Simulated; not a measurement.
A plane-wave DFT run (scalar-relativistic PAW potentials unless the input names others): input and command.

```yaml
crystal:
  lattice:
    - [7.5271357603, 0.0, 0.0]
    - [-3.7635678801, 6.5186907862, 0.0]
    - [0.0, 0.0, 3.5653026612]
  atoms:
    - { symbol: Zr, position: [0.2474912052, 0.0, 0.0] }
    - { symbol: Zr, position: [0.7525087948, 0.7525087948, 0.0] }
    - { symbol: Zr, position: [0.0, 0.2474912052, 0.0] }
    - { symbol: Zr, position: [0.0, 0.5862285618, 0.5] }
    - { symbol: Zr, position: [0.4137714382, 0.4137714382, 0.5] }
    - { symbol: Zr, position: [0.5862285618, 0.0, 0.5] }
    - { symbol: Co, position: [0.0, 0.0, 0.5] }
    - { symbol: As, position: [0.3333333333, 0.6666666667, 0.0] }
    - { symbol: As, position: [0.6666666667, 0.3333333333, 0.0] }
basis:
  ecutwfc: 420
kpoints:
  mp_grid: { grid: [6, 6, 10] }
hamiltonian:
  xc: pbe
scf:
  occupations: { method: gaussian, width: 0.1 }
  max_iter: 80
output:
  forces: true
  eigenvalues: true
  stress: true
magnetization:
  spin_polarized: true
  initial_magnetization: 1
```

```bash
dft run input.yaml --threads 1 --pin off --max-ram 2560MiB --backend cpu --events-out ev --progress --plain --runs-dir out
```

Abridged log:
```
Pseudopotentials: kind: paw
Pseudopotential: Zr, paw, valence charge 12, recommended cutoff 420 eV (normal)
Pseudopotential: Co, paw, valence charge 17, recommended cutoff 420 eV (normal)
Pseudopotential: As, paw, valence charge 15, recommended cutoff 420 eV (normal)
Functional definition: PBE
Crystal: 9 atoms, lattice volume = 174.939 Å³
Basis set: ecut = 420 eV, 3383 PW (Γ), exchange–correlation on 108×108×48 points (8 copies of the dense FFT grid, shifted against one another)
Bands: 72, of which v1, the nominal top of the filled ones, is band 60 counted from 1 (59 counted from 0)
Symmetry: 12 space group operations
Space group: P-62m (ITA 189), of the structure as read, at distance tolerance 5.6e-5 Å
Magnetic group: BNS 189.221 (UNI 1451), of the structure as read, at distance tolerance 5.6e-5 Å
k-points: 42 of 360 (time reversal used)
Initial density: superposition of atomic densities (chi_scale 0.1, normalization cell, long waves kept (reshape's long-wave potential 0.10 eV rms))
Starting moments: Σ|m| = 1 μB on 9 of 9 sites
Initial wavefunctions: pseudopotential atomic-orbital guess
Functional: x = pbe(κ = 0.804, μ = 0.21951497), c = pbe(β = 0.06672455)
SCF iter   1: F=—  HF=-39951.717386 eV  |F-HF|=—  |Δ(HF+E_count)|=         —  Δρ=5.26e-2 (↑5.26e-2 ↓4.75e-2) dr2=6.55e1  dr2_m=1.76e-2  M=1.000 μB ∫|m|=1.000 μB  β_m=0.30  ethr=3.10e-3  ⟨swp⟩=5.0  Hψ=20228  notcnv=0  defer=4
Mixer restart at iter 1: flushing history
spin=Collinear: Kerker preconditioning applied to the charge; magnetization (m = ρ↑ − ρ↓) channel mixes plain (no charge-response kernel on spin).
SCF iter   2: F=—  HF=-39952.009516 eV  |F-HF|=—  |Δ(HF+E_count)|=         —  Δρ=2.63e-2 (↑2.56e-2 ↓2.63e-2) dr2=3.31e1  dr2_m=2.80e-2  M=0.221 μB ∫|m|=0.230 μB  β_m=0.30  ethr=3.10e-3  ⟨swp⟩=3.0  Hψ=12872  notcnv=0  defer=518
Mixer restart at iter 2: flushing history
SCF iter   3: F=—  HF=-39950.597359 eV  |F-HF|=—  |Δ(HF+E_count)|=    1.41e0  Δρ=2.12e-2 (↑2.04e-2 ↓2.12e-2) dr2=2.18e1  dr2_m=1.73e-2  M=0.182 μB ∫|m|=0.190 μB  β_m=0.55  ethr=3.10e-3  ⟨swp⟩=2.1  Hψ=7733  notcnv=0  defer=515
SCF iter   4: F=—  HF=-39947.510822 eV  |F-HF|=—  |Δ(HF+E_count)|=    3.09e0  Δρ=2.16e-2 (↑2.16e-2 ↓1.97e-2) dr2=1.75e0  dr2_m=1.74e-3  M=0.032 μB ∫|m|=0.083 μB  β_m=0.59  ethr=3.10e-3  ⟨swp⟩=3.5  Hψ=9804  notcnv=0  defer=475
SCF iter   5: F=—  HF=-39947.979811 eV  |F-HF|=—  |Δ(HF+E_count)|=   4.69e-1  Δρ=3.50e-3 (↑3.44e-3 ↓3.50e-3) dr2=1.25e-1  dr2_m=1.66e-4  M=0.026 μB ∫|m|=0.041 μB  β_m=0.65  ethr=1.47e-3  ⟨swp⟩=2.3  Hψ=12642  notcnv=0  defer=449
SCF iter   6: F=—  HF=-39948.157425 eV  |F-HF|=—  |Δ(HF+E_count)|=   1.78e-1  Δρ=6.22e-3 (↑6.15e-3 ↓6.22e-3) dr2=2.08e-1  dr2_m=2.91e-5  M=0.021 μB ∫|m|=0.026 μB  β_m=0.65  ethr=1.05e-4  ⟨swp⟩=2.0  Hψ=11646  notcnv=0  defer=451
SCF iter   7: F=—  HF=-39948.167365 eV  |F-HF|=—  |Δ(HF+E_count)|=   9.94e-3  Δρ=1.52e-3 (↑1.41e-3 ↓1.52e-3) dr2=1.65e-2  dr2_m=1.90e-5  M=0.014 μB ∫|m|=0.015 μB  β_m=0.70  ethr=1.05e-4  ⟨swp⟩=2.0  Hψ=11634  notcnv=0  defer=451
SCF iter   8: F=—  HF=-39948.173102 eV  |F-HF|=—  |Δ(HF+E_count)|=   5.74e-3  Δρ=6.90e-4 (↑6.90e-4 ↓6.79e-4) dr2=1.85e-3  dr2_m=1.82e-6  M=0.007 μB ∫|m|=0.008 μB  β_m=0.85  ethr=1.39e-5  ⟨swp⟩=2.0  Hψ=12216  notcnv=0  defer=451
SCF iter   9: F=—  HF=-39948.173400 eV  |F-HF|=—  |Δ(HF+E_count)|=   2.98e-4  Δρ=3.66e-4 (↑3.66e-4 ↓3.33e-4) dr2=6.53e-4  dr2_m=9.39e-7  M=0.003 μB ∫|m|=0.004 μB  β_m=0.91  ethr=1.55e-6  ⟨swp⟩=2.0  Hψ=10900  notcnv=0  defer=453
SCF iter  10: F=—  HF=-39948.173323 eV  |F-HF|=—  |Δ(HF+E_count)|=   7.66e-5  Δρ=8.78e-5 (↑7.41e-5 ↓8.78e-5) dr2=3.88e-5  dr2_m=1.19e-7  M=0.001 μB ∫|m|=0.001 μB  β_m=0.96  ethr=5.49e-7  ⟨swp⟩=2.0  Hψ=11028  notcnv=0  defer=454
SCF iter  11: F=—  HF=-39948.173323 eV  |F-HF|=—  |Δ(HF+E_count)|=   8.18e-8  Δρ=4.08e-5 (↑3.17e-5 ↓4.08e-5) dr2=7.16e-6  dr2_m=4.21e-8  M=0.000 μB ∫|m|=0.001 μB  β_m=0.98  ethr=3.26e-8  ⟨swp⟩=2.0  Hψ=7306  notcnv=0  defer=454
SCF iter  12: F=—  HF=-39948.173323 eV  |F-HF|=—  |Δ(HF+E_count)|=   2.46e-7  Δρ=1.80e-5 (↑1.80e-5 ↓1.61e-5) dr2=1.72e-6  dr2_m=2.58e-9  M=0.000 μB ∫|m|=0.000 μB  β_m=0.99  ethr=6.01e-9  ⟨swp⟩=2.0  Hψ=11050  notcnv=0  defer=454
SCF iter  13: F=—  HF=-39948.173323 eV  |F-HF|=—  |Δ(HF+E_count)|=   2.34e-7  Δρ=9.63e-6 (↑9.63e-6 ↓8.56e-6) dr2=5.21e-7  dr2_m=6.66e-10  M=0.000 μB ∫|m|=0.000 μB  β_m=0.90  ethr=1.45e-9  ⟨swp⟩=2.0  Hψ=10070  notcnv=0  defer=454
SCF iter  14: F=—  HF=-39948.173323 eV  |F-HF|=—  |Δ(HF+E_count)|=   1.06e-8  Δρ=3.98e-6 (↑3.98e-6 ↓3.34e-6) dr2=7.62e-8  dr2_m=2.12e-10  M=0.000 μB ∫|m|=0.000 μB  β_m=0.75  ethr=4.38e-10  ⟨swp⟩=2.0  Hψ=9999  notcnv=0  defer=454
SCF iter  15: F=—  HF=-39948.173323 eV  |F-HF|=—  |Δ(HF+E_count)|=   6.81e-9  Δρ=4.45e-7 (↑4.45e-7 ↓2.29e-7) dr2=6.48e-10  dr2_m=4.30e-11  M=0.000 μB ∫|m|=0.000 μB  β_m=0.87  ethr=6.40e-11  ⟨swp⟩=2.0  Hψ=7111  notcnv=0  defer=454
SCF iter  16: F=-39948.173323 eV  HF=-39948.173323 eV  |F-HF|=1.74e-9  |Δ(HF+E_count)|=  5.24e-10  Δρ=6.03e-7 (↑5.06e-7 ↓6.03e-7) dr2=1.97e-9  dr2_m=4.69e-12  M=0.000 μB ∫|m|=0.000 μB  ethr=1.00e-12  ⟨swp⟩=8.4  Hψ=24379  notcnv=0
SCF 1 converged in 16 iterations: F = -39948.173323 eV  dr2 = 1.97e-9
WARN: the starting moments were not kept: the SCF closed with an absolute magnetisation of 1.1e-5 μB, where they sum to 1 μB in size (9 sites). That is at most 0.1 of that sum. Measured as dr2_m measures the in/out step, that magnetisation stands 1.8e-11 eV from none, at or under the dr2_threshold of 1.0e-7 eV: it is no larger than a step whose dr2_m would equal this threshold. The system may hold no moment; this SCF shows only that its start led to no more than that. To try another start: raise the starting moments (crystal.atoms[].spin, magnetization.per_species, magnetization.initial_magnet ...
SCF converged after 16 iterations
Magnetization: 0.0000 μB (59.5000 up, 59.5000 down)
Absolute magnetization: 0.0000 μB (∫|ρ↑−ρ↓|, with the PAW one-centre terms)
Spin contamination: 0.0000 ħ² per cell (⟨S²⟩ above its minimum at these occupations)
Per-site moments (μB) at R_I (Å): [(8.09480084e-7, 1.06359761), (8.09480084e-7, 1.06359761), (8.09480084e-7, 1.06359761), (3.67392289e-7, 1.18987468), (3.67392289e-7, 1.18987468), (3.67392289e-7, 1.18987468), (-2.36921889e-6, 1.06359761), (-1.45348854e-7, 1.18987468), (-1.45348854e-7, 1.18987468)]
Free energy (F): -39948.173323 eV
Harris-Foulkes:  -39948.173323 eV  (|F-HF|=1.74e-9)
Internal energy: -39948.137461 eV  (E = F + TS)
E sigma→0 (E₀):  -39948.155392 eV
Entropy (-TS):   -0.035862 eV (-3.985 meV/atom)
Fermi energy:    15.052288 eV
--- Forces (eV/Å), atoms counted from 1 ---
  atom   1  Zr    -0.00734922     0.00000000     0.00000000
  atom   2  Zr     0.00367461     0.00636461     0.00000000
  atom   3  Zr     0.00367461    -0.00636461     0.00000000
  atom   4  Zr    -0.00028545     0.00049441     0.00000000
  atom   5  Zr    -0.00028545    -0.00049441     0.00000000
  atom   6  Zr     0.00057089     0.00000000     0.00000000
  atom   7  Co     0.00000000     0.00000000     0.00000000
  atom   8  As     0.00000000     0.00000000     0.00000000
  atom   9  As     0.00000000     0.00000000     0.00000000
--- Stress (GPa, compression-positive) ---
        0.043395       0.000000       0.000000
        0.000000       0.043395       0.000000
        0.000000       0.000000       0.029818
  P = ⅓ Tr σ = 0.0389 GPa (0.389 kbar)
```

Apart from outputs, empty bands and the relaxation, which only the reference makes, the input differs from a reference run on usual settings in magnetization: not typed → {"spin_polarized": true, "initial_magnetization": 1}; scf.max_iter: not typed → 80. The reference, at the same geometry, ended its own course with pressure 0.04 GPa, largest force 0.007 eV/Å, no gap on the mesh. This run converged in 16 SCF iterations with an energy at zero smearing within 0.01 meV/atom of the reference's, pressure 0.04 GPa, largest force 0.007 eV/Å, no gap on the mesh.

The run took 4.2 min on 1 thread of Arm Neoverse V2 (shared host), peak memory 0.96 GiB.